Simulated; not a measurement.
# Ti4AlN3: field gradients as cell or settings change, part 2 of 3

More tests of how the quadrupolar parameters of Ti4AlN3 respond to changes of cell, atoms or settings. The cell is an entry of the Crystallography Open Database (COD). Its positions were relaxed in an earlier run. Planned: z stretched by +3 %, ions relaxed; functional LDA at the relaxed positions; functional PBEsol at the relaxed positions.

DFT, PBE, plane-wave PAW, default files, scalar-relativistic, frozen cores, as far as a step names no other. The steps go on from the part before.

## (3) Functional LDA at the relaxed positions

The input, input.yaml:

```yaml
crystal:
  lattice:
    - [2.9909991415, 0.0, 0.0]
    - [-1.4954995707, 2.5902812392, 0.0]
    - [0.0, 0.0, 23.396]
  atoms:
    - { symbol: Ti, position: [0.0, 0.0, 0.1544050736] }
    - { symbol: Ti, position: [0.0, 0.0, 0.6544050736] }
    - { symbol: Ti, position: [0.0, 0.0, 0.3455949264] }
    - { symbol: Ti, position: [0.0, 0.0, 0.8455949264] }
    - { symbol: Ti, position: [0.3333333333, 0.6666666667, 0.0539095149] }
    - { symbol: Ti, position: [0.6666666667, 0.3333333333, 0.5539095149] }
    - { symbol: Ti, position: [0.3333333333, 0.6666666667, 0.4460904851] }
    - { symbol: Ti, position: [0.6666666667, 0.3333333333, 0.9460904851] }
    - { symbol: Al, position: [0.3333333333, 0.6666666667, 0.25] }
    - { symbol: Al, position: [0.6666666667, 0.3333333333, 0.75] }
    - { symbol: "N", position: [0.0, 0.0, 0.0] }
    - { symbol: "N", position: [0.0, 0.0, 0.5] }
    - { symbol: "N", position: [0.6666666667, 0.3333333333, 0.1057012216] }
    - { symbol: "N", position: [0.3333333333, 0.6666666667, 0.6057012216] }
    - { symbol: "N", position: [0.6666666667, 0.3333333333, 0.3942987784] }
    - { symbol: "N", position: [0.3333333333, 0.6666666667, 0.8942987784] }
kpoints:
  mp_grid: { grid: [14, 14, 2] }
scf:
  occupations: { method: fermi_dirac, width: 0.05 }
hamiltonian:
  xc: lda
  pseudopotentials: { kind: paw, frozen_core: stored }
output:
  forces: true
  stress: true
  populations: true
  efg: { quadrupole_moments_barn: { Ti: 0.247, Al: 0.1466, "N": 0.02044 } }
  write_density: true
  write_potential: true
  elf: true
  volumetric_format: npy
```

Run with:

```sh
> dft run input.yaml --threads 4 --pin off --max-ram 8192MiB --backend cpu --events-out ev --progress --plain --runs-dir out
```

Output:

```text
Warning: <dir> the record states the generating functional pbe (its physics header spells it `PBE`), which answers neither for hamiltonian.xc's functional nor for the lda family's, and the run keeps its frozen core as the file was made (hamiltonian.pseudopotentials.frozen_core says where one is remade) — results may be inconsistent (PPs are generated against a specific XC)
Warning: <dir> the record states the generating functional pbe (its physics header spells it `PBE`), which answers neither for hamiltonian.xc's functional nor for the lda family's, and the run keeps its frozen core as the file was made (hamiltonian.pseudopotentials.frozen_core says where one is remade) — results may be inconsistent (PPs are generated against a specific XC)
Warning: <dir> the record states the generating functional pbe (its physics header spells it `PBE`), which answers neither for hamiltonian.xc's functional nor for the lda family's, and the run keeps its frozen core as the file was made (hamiltonian.pseudopotentials.frozen_core says where one is remade) — results may be inconsistent (PPs are generated against a specific XC)
Warning: RAYON_NUM_THREADS=4 ignored (pool sized by the plan → 4); use --threads N
Engine: dft, x86_64-unknown-linux-gnu
Pseudopotentials: kind: paw
Pseudopotential: Ti, paw, valence charge 12, recommended cutoff 420 eV (normal), Ti.paw
Pseudopotential: Al, paw, valence charge 3, recommended cutoff 420 eV (normal), Al.paw
Pseudopotential: N, paw, valence charge 5, recommended cutoff 420 eV (normal), N.paw
Functional definition: SPW92
  exchange = slater_x
  correlation = pw_c
Crystal: 16 atoms, lattice volume = 181.261 Å³
Basis set: ecut = 420 eV, 3427 PW (Γ)
Bands: 82, of which v1, the nominal top of the filled ones, is band 66 counted from 1 (65 counted from 0)
Symmetry: 24 space group operations
Space group: P63/mmc (ITA 194), of the structure as read, at distance tolerance 5.7e-5 Å
k-points: 48 of 392
Non-local potential: Ti, projectors of the file, l = 0: 3, l = 1: 2, l = 2: 3, l = 3: 1
Non-local potential: Al, projectors of the file, l = 0: 2, l = 1: 2, l = 2: 1
Non-local potential: N, projectors of the file, l = 0: 2, l = 1: 2, l = 2: 1
PAW form: soft (Blöchl's): semilocal exchange-correlation on the pseudo side does not see the compensation charge
PAW frozen core: Ti, as the file was generated: the input asks for it (`frozen_core: stored`)
PAW frozen core: Al, as the file was generated: the input asks for it (`frozen_core: stored`)
PAW frozen core: N, as the file was generated: the input asks for it (`frozen_core: stored`)
PAW one-centre angular grid: Ti, 590 points (default); XC on 64 Gauss nodes
PAW one-centre angular grid: Al, 110 points (default); XC on 64 Gauss nodes
PAW one-centre angular grid: N, 110 points (default); XC on 64 Gauss nodes
Initial density: superposition of atomic densities (neutral atoms: chi_scale 0, normalization atom), corrected by the library's trained network
Initial wavefunctions: pseudopotential atomic-orbital guess
Functional: x = slater, c = lda
SCF iter   1: F=—  HF=-22898.245369 eV  |F-HF|=—  |Δ(HF+E_count)|=         —  Δρ=1.07e-2  dr2=3.80e-1  ethr=1.77e-3  ⟨swp⟩=5.0  Hψ=14999  notcnv=0  defer=2
preconditioner: auto → Kerker (q_TF=auto, 2.588 Å⁻¹)  [metal: Δε(μ)=0.062 eV  Ē_g=7.472 eV  σ=0.050 eV  W_gap=0.29  n_scr=60 (ndim 8)  ℏωp=22.7 eV  f_vac=0.000  D(μ)=2.96/eV (n_scr^D=12)]
SCF iter   2: F=—  HF=-22898.199857 eV  |F-HF|=—  |Δ(HF+E_count)|=   4.55e-2  Δρ=4.40e-3  dr2=1.16e-1  ethr=2.88e-4  ⟨swp⟩=2.1  Hψ=5099  notcnv=0  defer=159
SCF iter   3: F=—  HF=-22898.189110 eV  |F-HF|=—  |Δ(HF+E_count)|=   1.07e-2  Δρ=1.20e-3  dr2=3.15e-2  ethr=8.77e-5  ⟨swp⟩=2.0  Hψ=4307  notcnv=0  defer=159
SCF iter   4: F=—  HF=-22898.187027 eV  |F-HF|=—  |Δ(HF+E_count)|=   2.08e-3  Δρ=5.37e-4  dr2=1.68e-3  ethr=2.39e-5  ⟨swp⟩=1.8  Hψ=4036  notcnv=0  defer=159
SCF iter   5: F=—  HF=-22898.186851 eV  |F-HF|=—  |Δ(HF+E_count)|=   1.76e-4  Δρ=2.20e-4  dr2=1.91e-4  ethr=1.27e-6  ⟨swp⟩=2.0  Hψ=4994  notcnv=0  defer=159
SCF iter   6: F=—  HF=-22898.186828 eV  |F-HF|=—  |Δ(HF+E_count)|=   2.25e-5  Δρ=4.24e-5  dr2=2.22e-5  ethr=1.45e-7  ⟨swp⟩=1.8  Hψ=4050  notcnv=0  defer=159
SCF iter   7: F=—  HF=-22898.186821 eV  |F-HF|=—  |Δ(HF+E_count)|=   7.06e-6  Δρ=1.23e-5  dr2=5.15e-7  ethr=1.68e-8  ⟨swp⟩=1.9  Hψ=4115  notcnv=0  defer=159
SCF iter   8: F=-22898.186821 eV  HF=-22898.186821 eV  |F-HF|=5.82e-8  |Δ(HF+E_count)|=   8.68e-8  Δρ=4.78e-6  dr2=6.84e-8  ethr=7.58e-11  ⟨swp⟩=14.6  Hψ=24833  notcnv=0
SCF 1 converged in 8 iterations: F = -22898.186821 eV  dr2 = 6.84e-8
SCF converged after 8 iterations
Free energy (F): -22898.186821 eV
Harris-Foulkes:  -22898.186821 eV  (|F-HF|=5.82e-8)
Internal energy: -22898.162298 eV  (E = F + TS)
E sigma→0 (E₀):  -22898.174559 eV
Entropy (-TS):   -0.024524 eV (-1.533 meV/atom)
Fermi energy:    14.316603 eV
--- Per-component energies (eV) ---
  E_band       = -1030.477068
  E_kinetic    = 3025.895484
  E_local      = -13050.602503  (includes V_loc(G=0)·N_el)
  E_nonlocal   = 344.533539
  E_hartree    = 5825.310725
  E_xc         = -1222.758588
  E_vxc        = -1506.179745  (∫ρ·V_xc dr)
  E_paw        = -9581.835093  (= ΣΔE_a)
  E_vpaw       = -1494.764715  (= ΣTr[D̂ρ^β])
  E_aug_tail   = 0.001405  (compensation charges beyond the density's cutoff)
  E_ewald      = -8238.707266
  E_smearing   = -0.024524  (= −TS)
  E_closure    = 0.000000  (closes the sum)
  Σ components = -22898.186821   (vs F -22898.186821, Δ=0.00e0)
--- Forces (eV/Å), atoms counted from 1 ---
  atom   1  Ti     0.00000000     0.00000000    -0.54134899
  atom   2  Ti     0.00000000    -0.00000000    -0.54134899
  atom   3  Ti    -0.00000000     0.00000000     0.54134899
  atom   4  Ti     0.00000000    -0.00000000     0.54134899
  atom   5  Ti     0.00000000    -0.00000000     0.02536084
  atom   6  Ti    -0.00000000     0.00000000     0.02536084
  atom   7  Ti     0.00000000    -0.00000000    -0.02536084
  atom   8  Ti    -0.00000000     0.00000000    -0.02536084
  atom   9  Al     0.00000000    -0.00000000     0.00000000
  atom  10  Al    -0.00000000     0.00000000     0.00000000
  atom  11  N      0.00000000    -0.00000000     0.00000000
  atom  12  N      0.00000000    -0.00000000     0.00000000
  atom  13  N      0.00000000    -0.00000000     0.05767664
  atom  14  N     -0.00000000     0.00000000     0.05767664
  atom  15  N      0.00000000    -0.00000000    -0.05767664
  atom  16  N     -0.00000000     0.00000000    -0.05767664
  max |Σ_I F_I| component: 4.63e-17 eV/Å
--- Stress (GPa, compression-positive) ---
      -11.147704       0.000000       0.000000
        0.000000     -11.147704       0.000000
        0.000000       0.000000     -10.730038
  P = ⅓ Tr σ = -11.0085 GPa (-110.085 kbar)
--- PAW observables at the nuclei: V_zz in 10²¹ V/m², potentials from the cell's mean, atoms counted from 1 ---
  atom   1  Ti V_zz =    +1.557373   η = 0.0000   by run symmetry: allowed   C_q = +9.3013 MHz
            electrostatic potential = -2532.276371 V   contact ρ = none
  atom   2  Ti V_zz =    +1.557373   η = 0.0000   by run symmetry: allowed   C_q = +9.3013 MHz
            electrostatic potential = -2532.276371 V   contact ρ = none
  atom   3  Ti V_zz =    +1.557373   η = 0.0000   by run symmetry: allowed   C_q = +9.3013 MHz
            electrostatic potential = -2532.276371 V   contact ρ = none
  atom   4  Ti V_zz =    +1.557373   η = 0.0000   by run symmetry: allowed   C_q = +9.3013 MHz
            electrostatic potential = -2532.276371 V   contact ρ = none
  atom   5  Ti V_zz =    -0.485171   η = 0.0000   by run symmetry: allowed   C_q = -2.8977 MHz
            electrostatic potential = -2531.605901 V   contact ρ = none
  atom   6  Ti V_zz =    -0.485171   η = 0.0000   by run symmetry: allowed   C_q = -2.8977 MHz
            electrostatic potential = -2531.605901 V   contact ρ = none
  atom   7  Ti V_zz =    -0.485171   η = 0.0000   by run symmetry: allowed   C_q = -2.8977 MHz
            electrostatic potential = -2531.605901 V   contact ρ = none
  atom   8  Ti V_zz =    -0.485171   η = 0.0000   by run symmetry: allowed   C_q = -2.8977 MHz
            electrostatic potential = -2531.605901 V   contact ρ = none
  atom   9  Al V_zz =    -4.073010   η = 0.0000   by run symmetry: allowed   C_q = -14.4379 MHz
            electrostatic potential = -1236.021613 V   contact ρ = none
  atom  10  Al V_zz =    -4.073010   η = 0.0000   by run symmetry: allowed   C_q = -14.4379 MHz
            electrostatic potential = -1236.021613 V   contact ρ = none
  atom  11  N  V_zz =    -0.341162   η = 0.0000   by run symmetry: allowed   C_q = -0.1686 MHz
            electrostatic potential = -519.602336 V   contact ρ = none
  atom  12  N  V_zz =    -0.341162   η = 0.0000   by run symmetry: allowed   C_q = -0.1686 MHz
            electrostatic potential = -519.602336 V   contact ρ = none
  atom  13  N  V_zz =    +0.153005   η = 0.0000   by run symmetry: allowed   C_q = +0.0756 MHz
            electrostatic potential = -519.423459 V   contact ρ = none
  atom  14  N  V_zz =    +0.153005   η = 0.0000   by run symmetry: allowed   C_q = +0.0756 MHz
            electrostatic potential = -519.423459 V   contact ρ = none
  atom  15  N  V_zz =    +0.153005   η = 0.0000   by run symmetry: allowed   C_q = +0.0756 MHz
            electrostatic potential = -519.423459 V   contact ρ = none
  atom  16  N  V_zz =    +0.153005   η = 0.0000   by run symmetry: allowed   C_q = +0.0756 MHz
            electrostatic potential = -519.423459 V   contact ρ = none
--- Band table (eV; the first three rows and the last of 48) ---
  k-point 0: bands = ["-42.8205", "-42.8205", "-42.7797", "-42.7796", "-42.0653", "-42.0652", "-42.0651", "-42.0651", "-19.6501", "-19.6500", "-19.3836", "-19.3833", "-19.1730", "-19.1730", "-19.1730", "-19.1730", "-19.1513", "-19.1513", "-19.1513", "-19.1513", "-18.6903", "-18.6872", "-18.6667", "-18.6637", "-18.4254", "-18.4254", "-18.4253", "-18.4253", "-18.4253", "-18.4253", "-18.4253", "-18.4253", "-2.1668", "-2.1644", "-1.4371", "-1.4312", "-0.4244", "-0.4198", "5.9083", "6.0286", "6.7358", "7.0868", "7.9953", "8.4327", "9.1848", "9.1848", "9.1850", "9.1850", "9.8177", "9.8177", "9.8185", "9.8185", "10.1557", "10.6680", "11.3951", "11.3951", "11.3962", "11.3962", "11.7933", "12.2642", "13.7484", "13.9358", "14.0252", "14.0252", "14.0282", "14.0282", "14.7434", "14.7434", "14.7544", "14.7544", "14.8153", "14.8650", "15.1938", "15.1938", "15.2021", "15.2021", "15.8337", "15.9020", "15.9054", "15.9054", "15.9448", "15.9448"]
  k-point 1: bands = ["-42.8205", "-42.8205", "-42.7797", "-42.7797", "-42.0652", "-42.0652", "-42.0651", "-42.0651", "-19.6501", "-19.6501", "-19.3834", "-19.3834", "-19.1730", "-19.1730", "-19.1730", "-19.1730", "-19.1513", "-19.1513", "-19.1513", "-19.1513", "-18.6888", "-18.6888", "-18.6651", "-18.6651", "-18.4254", "-18.4254", "-18.4254", "-18.4254", "-18.4253", "-18.4253", "-18.4253", "-18.4253", "-2.1656", "-2.1656", "-1.4342", "-1.4342", "-0.4221", "-0.4221", "5.9613", "5.9613", "6.9000", "6.9000", "8.2221", "8.2221", "9.1849", "9.1849", "9.1849", "9.1849", "9.8180", "9.8180", "9.8180", "9.8180", "10.3971", "10.3971", "11.3955", "11.3955", "11.3955", "11.3955", "12.0468", "12.0468", "13.8478", "13.8478", "14.0267", "14.0267", "14.0267", "14.0267", "14.7489", "14.7489", "14.7489", "14.7489", "14.8409", "14.8409", "15.1980", "15.1980", "15.1980", "15.1980", "15.8663", "15.8663", "15.9242", "15.9242", "15.9242", "15.9242"]
  k-point 2: bands = ["-42.8165", "-42.8165", "-42.7766", "-42.7766", "-42.0620", "-42.0619", "-42.0619", "-42.0618", "-19.6404", "-19.6402", "-19.3833", "-19.3830", "-19.1965", "-19.1965", "-19.1805", "-19.1805", "-19.1784", "-19.1784", "-19.1551", "-19.1551", "-18.6852", "-18.6822", "-18.6643", "-18.6614", "-18.4491", "-18.4490", "-18.4488", "-18.4487", "-18.4305", "-18.4305", "-18.4305", "-18.4304", "-2.0880", "-2.0858", "-1.3937", "-1.3883", "-0.4323", "-0.4283", "6.0178", "6.1216", "6.8421", "7.1614", "8.0121", "8.4345", "9.1890", "9.1939", "9.2143", "9.2146", "9.4535", "9.6132", "9.8186", "9.8194", "10.4173", "10.7194", "11.0006", "11.0931", "11.2989", "11.2998", "11.9111", "12.1984", "13.7534", "13.8296", "13.8779", "14.0631", "14.1237", "14.1272", "14.5312", "14.5886", "14.7219", "14.7751", "14.7887", "14.8378", "15.2616", "15.2728", "15.4142", "15.4515", "15.7778", "15.8448", "15.8874", "15.8922", "15.9241", "15.9604"]
  k-point 47: bands = ["-42.7213", "-42.7213", "-42.7180", "-42.7180", "-41.9907", "-41.9907", "-41.9906", "-41.9906", "-19.6027", "-19.6027", "-19.5605", "-19.5605", "-19.5193", "-19.5193", "-19.4509", "-19.4509", "-19.3393", "-19.3393", "-19.3152", "-19.3152", "-18.7885", "-18.7885", "-18.7849", "-18.7849", "-18.6939", "-18.6939", "-18.6910", "-18.6910", "-18.6129", "-18.6129", "-18.6104", "-18.6104", "-0.5674", "-0.5674", "-0.5493", "-0.5493", "-0.2779", "-0.2779", "7.6960", "7.6960", "8.0072", "8.0072", "8.3825", "8.3825", "8.4527", "8.4527", "8.9258", "8.9258", "8.9862", "8.9862", "9.3248", "9.3248", "9.3613", "9.3613", "9.5173", "9.5173", "11.5702", "11.5702", "12.1203", "12.1203", "12.9415", "12.9415", "13.0516", "13.0516", "13.8882", "13.8882", "14.8378", "14.8378", "15.3079", "15.3079", "15.4821", "15.4821", "15.7594", "15.7594", "15.9278", "15.9278", "15.9842", "15.9842", "16.3551", "16.3551", "16.4266", "16.4266"]
--- Löwdin populations: 16 sites ---
  site symbol       q [e]
     0     Ti     11.3697
     1     Ti     11.3697
     2     Ti     11.3697
     3     Ti     11.3697
     4     Ti     11.2035
     5     Ti     11.2035
     6     Ti     11.2035
     7     Ti     11.2035
     8     Al      3.3982
     9     Al      3.3982
    10      N      5.7614
    11      N      5.7614
    12      N      5.6852
    13      N      5.6852
    14      N      5.6852
    15      N      5.6852
  spilling = 0.004904 (of n_electrons = 132.000000)
```

It took 5.3 s on 4 threads of AMD EPYC 9R45 (Zen 5), shared host; peak memory 0.99 GiB.

State: no gap over 0.1 eV on the mesh, largest force 0.541 eV/Å, pressure -11.0 GPa.

What changed since step 2 (V_zz in 10²¹ V/m²):

| site | atoms | V_zz, changed cell | V_zz, LDA, rigid cores | η, changed cell | η, LDA, rigid cores |
| --- | --- | --- | --- | --- | --- |
| Ti1 | 1, 2, 3, … | 1.71 | 1.56 | 0.00 | 0.00 |
| Ti5 | 5, 6, 7, … | -0.53 | -0.49 | 0.00 | 0.00 |
| Al | 9, 10 | -3.39 | -4.07 | 0.00 | 0.00 |
| N11 | 11, 12 | -0.11 | -0.34 | 0.00 | 0.00 |
| N13 | 13, 14, 15, … | 0.29 | 0.15 | 0.00 | 0.00 |

The sizes of the gradients above 0.15 moved by 20 % in the median, over a factor of two at the site that moves most (small gradients counted from 0.15; N11, -0.11 to -0.34). The two runs have different cells, so this isn't the effect of the setting alone. With rigid cores the core electrons don't respond to the crystal's field.

[end of part 2 of 3]
